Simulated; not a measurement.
# BaLiF3 (Pm-3m): notebook

One crystal, BaLiF3, is run at these levels: PBEsol, PBEsol+D3(BJ), PBEsol+D3(BJ)-ATM, PBEsol+D4; tasks: relaxation of cell and atoms.

Everything below comes from runs of the program. Logs are shortened: lines on timing, memory, paths and dates and some standing lists are left out, and cuts for length are marked.

### 1 The crystal as given

It takes space group Pm-3m (No. 221, cubic). Conventional cell: a = 3.989 Å, b = 3.989 Å, c = 3.989 Å, α = 90.00°, β = 90.00°, γ = 90.00°. Ba (site symmetry m-3m) has 12 F at 2.82 Å as nearest neighbours. Around F (site symmetry 4/mmm) lie 2 Li at 1.99 Å. Li (site symmetry m-3m) is surrounded by 6 F at 1.99 Å.

The cell comes from a database or a generator and needn't be the stable form of this composition.

### 2 Relaxation of cell and atoms, PBEsol

File input.yaml:

```yaml
crystal:
  lattice:
    - [3.98858164, 0.0, 0.0]
    - [0.0, 3.98858164, 0.0]
    - [0.0, 0.0, 3.98858164]
  atoms:
    - { symbol: Ba, position: [0.0, 0.0, 0.0] }
    - { symbol: F, position: [0.5, 0.0, 0.5] }
    - { symbol: F, position: [0.5, 0.5, 0.0] }
    - { symbol: F, position: [0.0, 0.5, 0.5] }
    - { symbol: Li, position: [0.5, 0.5, 0.5] }
hamiltonian:
  xc: pbesol
  pseudopotentials: { kind: paw }
kpoints:
  mp_grid: { grid: [7, 7, 7] }
scf:
  occupations: { method: fermi_dirac, width: 0.05 }
output:
  forces: true
  stress: true
  eigenvalues: true
relax:
  f_tol: 0.01
  max_steps: 40
  cell: { stress_tol: 0.05 }
```

Potentials or basis: built-in PAW.

Launch:

```sh
$ dft run input.yaml --threads 2 --pin off --max-ram 5632MiB --backend cpu --events-out ev --progress --plain --runs-dir out
```

The log of the run:

```text
Warning: RAYON_NUM_THREADS=2 ignored (pool sized by the plan → 2); use --threads N
Engine: dft, x86_64-unknown-linux-gnu
Pseudopotentials: kind: paw
Pseudopotential: Ba, paw, valence charge 10, recommended cutoff 420 eV (normal), Ba.paw
Pseudopotential: F, paw, valence charge 7, recommended cutoff 420 eV (normal), F.paw
Pseudopotential: Li, paw, valence charge 3, recommended cutoff 420 eV (normal), Li.paw
Functional definition: PBEsol
  exchange = pbesol_x
  correlation = pbesol_c
Crystal: 5 atoms, lattice volume = 63.453 Å³
Basis set: ecut = 420 eV, 1237 PW (Γ), exchange–correlation on 54×54×54 points (8 copies of the dense FFT grid, shifted against one another)
Bands: 22, of which v1, the nominal top of the filled ones, is band 17 counted from 1 (16 counted from 0)
Symmetry: 48 space group operations
Space group: Pm-3m (ITA 221), of the structure as read, at distance tolerance 4.0e-5 Å
k-points: 20 of 343
Non-local potential: Ba, projectors of the file, l = 0: 3, l = 1: 2, l = 2: 2, l = 3: 2
Non-local potential: F, projectors of the file, l = 0: 2, l = 1: 2, l = 2: 1
Non-local potential: Li, projectors of the file, l = 0: 3, l = 1: 2, l = 2: 1
PAW form: soft (Blöchl's): semilocal exchange-correlation on the pseudo side does not see the compensation charge
PAW frozen core: Ba, regenerated for the run's functional, and the local potential with it (the file was generated under x = pbe(κ = 0.804, μ = 0.2195149727645171), c = pbe(β = 0.06672455060314922))
PAW frozen core: F, regenerated for the run's functional, and the local potential with it (the file was generated under x = pbe(κ = 0.804, μ = 0.2195149727645171), c = pbe(β = 0.06672455060314922))
PAW one-centre angular grid: Ba, 194 points (default); XC on 64 Gauss nodes
PAW one-centre angular grid: F, 110 points (default); XC on 64 Gauss nodes
PAW one-centre angular grid: Li, 110 points (default); XC on 64 Gauss nodes
Initial density: superposition of atomic densities (neutral atoms: chi_scale 0, normalization atom), corrected by the library's trained network
Initial wavefunctions: pseudopotential atomic-orbital guess
Functional: x = pbesol(κ = 0.804, μ = 0.12345679012345678), c = pbesol(β = 0.046)
SCF iter   1: F=—  HF=-8476.186905 eV  |F-HF|=—  |Δ(HF+E_count)|=         —  Δρ=1.45e-2  dr2=8.40e-2  ethr=1.77e-3  ⟨swp⟩=9.2  Hψ=2728  notcnv=0
preconditioner: auto → Resta (q_TF=auto, 2.459 Å⁻¹)  ε∞=3.5  [insulator: Δε(μ)=6.358 eV  Ē_g=16.649 eV  σ=0.050 eV  W_gap=1.00  n_scr=18 (ndim 8)  ℏωp=26.4 eV  f_vac=0.000  D(μ)=0.00/eV (n_scr^D=0)  ε∞_Penn≈3.5]
SCF iter   2: F=—  HF=-8476.160004 eV  |F-HF|=—  |Δ(HF+E_count)|=   2.69e-2  Δρ=2.40e-3  dr2=1.26e-3  ethr=2.47e-4  ⟨swp⟩=2.5  Hψ=970  notcnv=0  defer=19
SCF iter   3: F=—  HF=-8476.159884 eV  |F-HF|=—  |Δ(HF+E_count)|=   1.20e-4  Δρ=9.87e-4  dr2=4.10e-4  ethr=3.70e-6  ⟨swp⟩=2.0  Hψ=760  notcnv=0  defer=19
SCF iter   4: F=—  HF=-8476.159954 eV  |F-HF|=—  |Δ(HF+E_count)|=   7.03e-5  Δρ=2.39e-4  dr2=2.11e-5  ethr=1.21e-6  ⟨swp⟩=3.0  Hψ=736  notcnv=0  defer=19
SCF iter   5: F=—  HF=-8476.160522 eV  |F-HF|=—  |Δ(HF+E_count)|=   5.67e-4  Δρ=2.93e-5  dr2=4.79e-7  ethr=6.22e-8  ⟨swp⟩=2.0  Hψ=749  notcnv=0  defer=19
SCF iter   6: F=-8476.160522 eV  HF=-8476.160522 eV  |F-HF|=1.27e-9  |Δ(HF+E_count)|=   6.36e-7  Δρ=4.97e-6  dr2=1.47e-8  ethr=2.94e-10  ⟨swp⟩=9.9  Hψ=2395  notcnv=0
SCF 1 converged in 6 iterations: F = -8476.160522 eV  dr2 = 1.47e-8
relax step   1: F+E_penalty+E_count = -8476.16052238 eV  Δ(F+E_penalty+E_count) = +0.000e0 eV  max|allowed force component| = 2.451e-29 eV/Å  Δτ_max = 0.0000 Å  P = -1.685 GPa  Ω = 63.453 Å³  (6 SCF iters, dr2 threshold 1.00e-7 eV, accepted)
[... 12 lines left out ...]
relax step   2: F+E_penalty+E_count = -8476.17255022 eV  Δ(F+E_penalty+E_count) = -1.203e-2 eV  max|allowed force component| = 2.230e-29 eV/Å  Δτ_max = 0.0000 Å  P = -0.025 GPa  Ω = 62.167 Å³  energy of the carried Pulay correction = +5.060e-3 eV  (5 SCF iters, dr2 threshold 5.00e-7 eV, accepted)
[... 10 lines left out ...]
relax step   3: F+E_penalty+E_count = -8476.16849912 eV  Δ(F+E_penalty+E_count) = +4.051e-3 eV  max|allowed force component| = 1.062e-29 eV/Å  Δτ_max = 0.0000 Å  P = -0.176 GPa  Ω = 62.167 Å³  stress off target by 1.76e-1 GPa  SCF on the basis re-selected at this cell (its energy is not comparable with the rows above)  (6 SCF iters)
[... 9 lines left out ...]
relax step   4: F+E_penalty+E_count = -8476.16908877 eV  Δ(F+E_penalty+E_count) = -5.897e-4 eV  max|allowed force component| = 6.903e-30 eV/Å  Δτ_max = 0.0000 Å  P = +0.000 GPa  Ω = 62.034 Å³  energy of the carried Pulay correction = +5.164e-4 eV  (4 SCF iters, dr2 threshold 7.74e-8 eV, accepted)
[... 10 lines left out ...]
relax step   5: F+E_penalty+E_count = -8476.16847926 eV  Δ(F+E_penalty+E_count) = +6.095e-4 eV  max|allowed force component| = 1.327e-29 eV/Å  Δτ_max = 0.0000 Å  P = -0.009 GPa  Ω = 62.034 Å³  stress off target by 9.47e-3 GPa  SCF on the basis re-selected at this cell (its energy is not comparable with the rows above)  (6 SCF iters)
basis re-selected at this cell: Δ(F+E_penalty+E_count) = +6.095e-4 eV, ΔP = -0.010 GPa vs the last step (what re-selecting the basis moved, of the pressure what is left beyond the Pulay correction that the steps carried, after the strain that the cell walked since its last selection, with what the two solves' SCF thresholds leave and, on support functions, any second-order correction that the steps lacked; it is no measure of the basis error at this ecutwfc). This SCF's stress stands 9.47e-3 GPa from its target on what of the cell is left free (relax.cell.stress_tol is 5.00e-2 GPa) and its largest allowed force component is 1.33e-29 eV/Å (relax.f_tol is 1.00e-2 eV/Å): within both
SCF converged after 6 iterations
Free energy (F): -8476.168479 eV
Harris-Foulkes:  -8476.168479 eV  (|F-HF|=1.82e-12)
Internal energy: -8476.168479 eV  (E = F + TS)
E sigma→0 (E₀):  -8476.168479 eV
Fermi energy:    8.428790 eV
--- Per-component energies (eV) ---
  E_band       = -141.754009
  E_kinetic    = 813.311189
  E_local      = -1885.517211  (includes V_loc(G=0)·N_el)
  E_nonlocal   = 246.488542
  E_hartree    = 694.127086
  E_xc         = -416.867250
  E_vxc        = -458.234661  (∫ρ·V_xc dr)
  E_paw        = -5740.969094  (= ΣΔE_a)
  E_vpaw       = -246.062179  (= ΣTr[D̂ρ^β])
  E_aug_tail   = 0.006166  (compensation charges beyond the density's cutoff)
  E_ewald      = -2187.026669
  E_core_change = 0.278761  (= ΣΔE_core)
  E_smearing   = -0.000000  (= −TS)
  E_closure    = 0.000000  (closes the sum)
  Σ components = -8476.168479   (vs F -8476.168479, Δ=0.00e0)
--- Forces (eV/Å), atoms counted from 1 ---
  atom   1  Ba     0.00000000    -0.00000000    -0.00000000
  atom   2  F     -0.00000000    -0.00000000    -0.00000000
  atom   3  F     -0.00000000     0.00000000     0.00000000
  atom   4  F      0.00000000    -0.00000000    -0.00000000
  atom   5  Li     0.00000000     0.00000000     0.00000000
  max |Σ_I F_I| component: 1.25e-29 eV/Å
--- Stress (GPa, compression-positive) ---
       -0.009466       0.000000       0.000000
        0.000000      -0.009466      -0.000000
        0.000000      -0.000000      -0.009466
  P = ⅓ Tr σ = -0.0095 GPa (-0.095 kbar)
--- Band table (eV; the first three rows and the last of 20) ---
  k-point 0: bands = ["-34.9819", "-18.3602", "-14.4837", "-14.1228", "-14.1228", "-3.3352", "-3.3352", "-3.3352", "3.1120", "3.1120", "3.1120", "4.1482", "4.1482", "4.1482", "5.0482", "5.0482", "5.0482", "11.6649", "11.6649", "13.2629", "15.0144", "15.0144"]
  k-point 1: bands = ["-34.9816", "-18.3275", "-14.5080", "-14.1629", "-14.1203", "-3.3223", "-3.2949", "-3.2949", "3.0751", "3.0751", "3.1510", "4.0510", "4.1050", "4.1050", "4.8545", "4.9824", "4.9824", "11.9266", "12.0383", "13.7031", "15.0855", "15.2019"]
  k-point 2: bands = ["-34.9809", "-18.2510", "-14.5807", "-14.2375", "-14.1145", "-3.2944", "-3.2008", "-3.2008", "2.9386", "2.9386", "3.2764", "3.8478", "4.0948", "4.0948", "4.4268", "4.8083", "4.8083", "12.5415", "12.8778", "14.9698", "15.2639", "15.6101"]
  k-point 19: bands = ["-34.9771", "-17.9886", "-14.4174", "-14.3768", "-14.3768", "-3.9406", "-3.9406", "-3.8703", "2.3706", "3.9316", "4.0692", "4.0692", "4.7045", "4.7045", "4.8336", "4.8427", "4.8427", "13.3573", "13.3651", "13.3651", "16.4909", "16.4909"]
--- Relaxed structure (3 steps of the walk, 3 accepted, 2 SCFs on fresh bases) ---
  F+E_penalty+E_count = -8476.16847926 eV   max|allowed force component| = 1.327e-29 eV/Å   (the final SCF, on the basis selected at the relaxed cell)
  cell:  # Å, volume = 62.0338 Å³
    - [3.9586103365158865, 3.851859888774472e-34, -3.209883240645393e-35]
    - [3.851859888774472e-34, 3.9586103365158865, 0.0]
    - [-3.209883240645393e-35, 0.0, 3.9586103365158865]
  atoms:
    - { symbol: Ba, position: [3.8980954508992696e-36, -3.6466054220229133e-37, -3.017880349247849e-37] }
    - { symbol: F, position: [0.5, 1.3957696615269927e-36, 0.5] }
    - { symbol: F, position: [0.5, 0.5, 7.54470087362291e-38] }
    - { symbol: F, position: [-1.2574501447724416e-37, 0.5, 0.5] }
    - { symbol: Li, position: [0.5, 0.5, 0.5] }
```

It took 4.6 s on 2 threads of Intel Xeon Platinum 8488C (Sapphire Rapids), shared host; peak memory 0.42 GiB.

Results:

| Quantity | Value |
| --- | --- |
| Free energy | -8476.1685 eV |
| Relaxed volume | 12.41 Å³/atom |
| Relaxed cell | a = 3.959 Å, b = 3.959 Å, c = 3.959 Å, α = 90.00°, β = 90.00°, γ = 90.00° |
| Space group after relaxing (to 0.05 Å) | Pm-3m (No. 221) |
| Energy gained by relaxing | 1.6 meV/atom |
| Ionic steps | 5 |
| Pressure after relaxing | 0.0 GPa |
| Band gap on the k mesh | 6.62 eV, direct |

Step by step:
```
step  energy change (eV)  largest force (eV/Å)  volume (Å³)
   1              0.0000                0.0000        63.45
   2             -0.0120                0.0000        62.17
   3             -0.0080                0.0000        62.17
   4             -0.0086                0.0000        62.03
   5             -0.0080                0.0000        62.03
```

Final structure:
```cif
data_structure
_symmetry_space_group_name_H-M 'P 1'
_symmetry_Int_Tables_number 1
_cell_length_a 3.9586
_cell_length_b 3.9586
_cell_length_c 3.9586
_cell_angle_alpha 90.000
_cell_angle_beta 90.000
_cell_angle_gamma 90.000
_cell_volume 62.03
loop_
_atom_site_label
_atom_site_type_symbol
_atom_site_fract_x
_atom_site_fract_y
_atom_site_fract_z
_atom_site_occupancy
Ba1 Ba 0.00000 0.00000 0.00000 1
F1 F 0.50000 0.00000 0.50000 1
F2 F 0.50000 0.50000 0.00000 1
F3 F 0.00000 0.50000 0.50000 1
Li1 Li 0.50000 0.50000 0.50000 1
```

Caveat: odd divisions of the mesh miss points on the zone boundary, where band edges often lie, so the gap on the mesh can be too wide; the plane-wave basis is chosen anew once the cell has moved, so the energies of steps on either side of that aren't comparable; the pressure holds a Pulay correction of +0.6 GPa for the finite cutoff; spin-orbit coupling is left out, which moves the levels of the heavy elements; the PAW data sets come from PBE, with cores solved anew for the run's functional, which leaves a small shift of forces and pressure.

### 3 Relaxation of cell and atoms, PBEsol+D3(BJ)

Changes to input.yaml since step 2:

```diff
@@ -14,2 +14,3 @@
   pseudopotentials: { kind: paw }
+  dispersion: d3bj
 kpoints:
```

Potentials or basis: built-in PAW.

Launch:

```sh
$ dft run input.yaml --threads 2 --pin off --max-ram 5632MiB --backend cpu --events-out ev --progress --plain --runs-dir out
```

Wall time 5.4 s (2 threads of Intel Xeon Platinum 8488C (Sapphire Rapids), shared host); peak memory 0.42 GiB.

The run converged. Its results:

| Quantity | Value |
| --- | --- |
| Free energy | -8477.0313 eV |
| Relaxed volume | 12.05 Å³/atom |
| Relaxed cell | a = 3.921 Å, b = 3.921 Å, c = 3.921 Å, α = 90.00°, β = 90.00°, γ = 90.00° |
| Space group after relaxing (to 0.05 Å) | Pm-3m (No. 221) |
| Energy gained by relaxing | 8.1 meV/atom |
| Ionic steps | 6 |
| Pressure after relaxing | 0.0 GPa |
| Band gap on the k mesh | 6.65 eV, direct |

Step by step:
```csv
step,energy change (eV),largest force (eV/Å),volume (Å³)
1,0.0000,0.0000,63.45
2,-0.0489,0.0000,60.53
3,-0.0491,0.0000,60.48
4,-0.0405,0.0000,60.48
5,-0.0416,0.0000,60.27
6,-0.0406,0.0000,60.27
```

Final structure:
```xyz
5
Lattice="3.9207 0.0000 0.0000 0.0000 3.9207 0.0000 0.0000 0.0000 3.9207" Properties=species:S:1:pos:R:3 pbc="T T T"
Ba    0.0000    0.0000    0.0000
F     1.9603    0.0000    1.9603
F     1.9603    1.9603    0.0000
F     0.0000    1.9603    1.9603
Li    1.9603    1.9603    1.9603
```

Levels at points of the mesh, in eV from the valence-band top:
```
           k point  band 13  band 14  band 15  band 16  band 17  band 18  band 19  band 20  band 21  band 22
(0.00, 0.00, 0.00)    -0.96    -0.96     0.00     0.00     0.00     6.65     6.65     8.49    10.10    10.10
```

Caveat: odd divisions of the mesh miss points on the zone boundary, where band edges often lie, so the gap on the mesh can be too wide; the plane-wave basis is chosen anew once the cell has moved, so the energies of steps on either side of that aren't comparable; the pressure holds a Pulay correction of +0.7 GPa for the finite cutoff; spin-orbit coupling is left out, which moves the levels of the heavy elements; the PAW data sets come from PBE, with cores solved anew for the run's functional, which leaves a small shift of forces and pressure.

### 4 Relaxation of cell and atoms, PBEsol+D3(BJ)-ATM

Changes to input.yaml since step 3:

```diff
@@ -14,3 +14,3 @@
   pseudopotentials: { kind: paw }
-  dispersion: d3bj
+  dispersion: d3bjatm
 kpoints:
@@ -23,2 +23,6 @@
   eigenvalues: true
+  write_density: true
+  write_potential: true
+  elf: true
+  volumetric_format: npy
 relax:
```

Launch:

```sh
$ dft run input.yaml --threads 2 --pin off --max-ram 5632MiB --backend cpu --events-out ev --progress --plain --runs-dir out
```

Wall time 5.7 s (2 threads of Intel Xeon Platinum 8488C (Sapphire Rapids), shared host); peak memory 0.43 GiB.

Results (log left out):

```
Free energy                            : -8476.9732 eV
Relaxed volume                         : 12.09 Å³/atom
Relaxed cell                           : a = 3.925 Å, b = 3.925 Å, c = 3.925 Å, α = 90.00°, β = 90.00°, γ = 90.00°
Space group after relaxing (to 0.05 Å) : Pm-3m (No. 221)
Energy gained by relaxing              : 7.1 meV/atom
Ionic steps                            : 5
Pressure after relaxing                : 0.0 GPa
Band gap on the k mesh                 : 6.65 eV, direct
```

Step by step:
```tsv
step	energy change (eV)	largest force (eV/Å)	volume (Å³)
1	0.0000	0.0000	63.45
2	-0.0431	0.0000	60.72
3	-0.0347	0.0000	60.72
4	-0.0360	0.0000	60.47
5	-0.0353	0.0000	60.47
```

Final structure:
```
Ba F Li
1.0
     3.92510    0.00000    0.00000
     0.00000    3.92510    0.00000
     0.00000    0.00000    3.92510
Ba F Li
1 3 1
Direct
  0.00000 0.00000 0.00000
  0.50000 0.00000 0.50000
  0.50000 0.50000 0.00000
  0.00000 0.50000 0.50000
  0.50000 0.50000 0.50000
```

Levels at points of the mesh, in eV from the valence-band top:
| k point | band 14 | band 15 | band 16 | band 17 | band 18 | band 19 | band 20 | band 21 |
| --- | --- | --- | --- | --- | --- | --- | --- | --- |
| (0.00, 0.00, 0.00) | -0.95 | 0.00 | 0.00 | 0.00 | 6.65 | 6.65 | 8.46 | 10.08 |

Caveat: odd divisions of the mesh miss points on the zone boundary, where band edges often lie, so the gap on the mesh can be too wide; the plane-wave basis is chosen anew once the cell has moved, so the energies of steps on either side of that aren't comparable; the pressure holds a Pulay correction of +0.6 GPa for the finite cutoff; spin-orbit coupling is left out, which moves the levels of the heavy elements; the PAW data sets come from PBE, with cores solved anew for the run's functional, which leaves a small shift of forces and pressure. A k mesh can miss the band edges.

### 5 Relaxation of cell and atoms, PBEsol+D4

Changes to input.yaml since step 4:

```diff
@@ -14,3 +14,3 @@
   pseudopotentials: { kind: paw }
-  dispersion: d3bjatm
+  dispersion: d4
 kpoints:
@@ -23,6 +23,2 @@
   eigenvalues: true
-  write_density: true
-  write_potential: true
-  elf: true
-  volumetric_format: npy
 relax:
```

Launch:

```sh
$ dft run input.yaml --threads 2 --pin off --max-ram 5632MiB --backend cpu --events-out ev --progress --plain --runs-dir out
```

It took 5.2 s on 2 threads of Intel Xeon Platinum 8488C (Sapphire Rapids), shared host; peak memory 0.42 GiB.

It converged, with:

```yaml
Free_energy: -8476.5040 eV
Relaxed_volume: 12.27 Å³/atom
Relaxed_cell: a = 3.944 Å, b = 3.944 Å, c = 3.944 Å, α = 90.00°, β = 90.00°, γ = 90.00°
Space_group_after_relaxing_to_0.05_Å: Pm-3m (No. 221)
Energy_gained_by_relaxing: 3.4 meV/atom
Ionic_steps: 5
Pressure_after_relaxing: 0.0 GPa
Band_gap_on_the_k_mesh: 6.63 eV, direct
```

Step by step:
```csv
step,energy change (eV),largest force (eV/Å),volume (Å³)
1,0.0000,0.0000,63.45
2,-0.0231,0.0000,61.54
3,-0.0169,0.0000,61.54
4,-0.0178,0.0000,61.35
5,-0.0169,0.0000,61.35
```

Final structure:
```cif
data_structure
_symmetry_space_group_name_H-M 'P 1'
_symmetry_Int_Tables_number 1
_cell_length_a 3.9440
_cell_length_b 3.9440
_cell_length_c 3.9440
_cell_angle_alpha 90.000
_cell_angle_beta 90.000
_cell_angle_gamma 90.000
_cell_volume 61.35
loop_
_atom_site_label
_atom_site_type_symbol
_atom_site_fract_x
_atom_site_fract_y
_atom_site_fract_z
_atom_site_occupancy
Ba1 Ba 0.00000 0.00000 0.00000 1
F1 F 0.50000 0.00000 0.50000 1
F2 F 0.50000 0.50000 0.00000 1
F3 F 0.00000 0.50000 0.50000 1
Li1 Li 0.50000 0.50000 0.50000 1
```

Levels at points of the mesh, in eV from the valence-band top:
| k point | band 15 | band 16 | band 17 | band 18 | band 19 | band 20 |
| --- | --- | --- | --- | --- | --- | --- |
| (0.00, 0.00, 0.00) | 0.00 | 0.00 | 0.00 | 6.63 | 6.63 | 8.32 |

Caveat: odd divisions of the mesh miss points on the zone boundary, where band edges often lie, so the gap on the mesh can be too wide; the plane-wave basis is chosen anew once the cell has moved, so the energies of steps on either side of that aren't comparable; the pressure holds a Pulay correction of +0.6 GPa for the finite cutoff; spin-orbit coupling is left out, which moves the levels of the heavy elements; the PAW data sets come from PBE, with cores solved anew for the run's functional, which leaves a small shift of forces and pressure.

### 6 The runs side by side

```csv
level,gap on the mesh (eV),pressure (GPa),relaxed volume (Å³/atom)
PBEsol,6.62,0.0,12.41
PBEsol+D3(BJ),6.65,0.0,12.05
PBEsol+D3(BJ)-ATM,6.65,0.0,12.09
PBEsol+D4,6.63,0.0,12.27
```

Alike in all rows: task relaxation of cell and atoms; potentials or basis built-in PAW; no spin polarisation; cell relaxed; k mesh 7 × 7 × 7; cutoff (eV) 420; smearing fermi-dirac 0.05 eV.

Caveats: odd divisions of the mesh miss points on the zone boundary, where band edges often lie, so the gap on the mesh can be too wide; the plane-wave basis is chosen anew once the cell has moved, so the energies of steps on either side of that aren't comparable; spin-orbit coupling is left out, which moves the levels of the heavy elements; the PAW data sets come from PBE, with cores solved anew for the run's functional, which leaves a small shift of forces and pressure.

Total energies depend on the potentials used, so only differences within one code and one set of settings carry meaning.
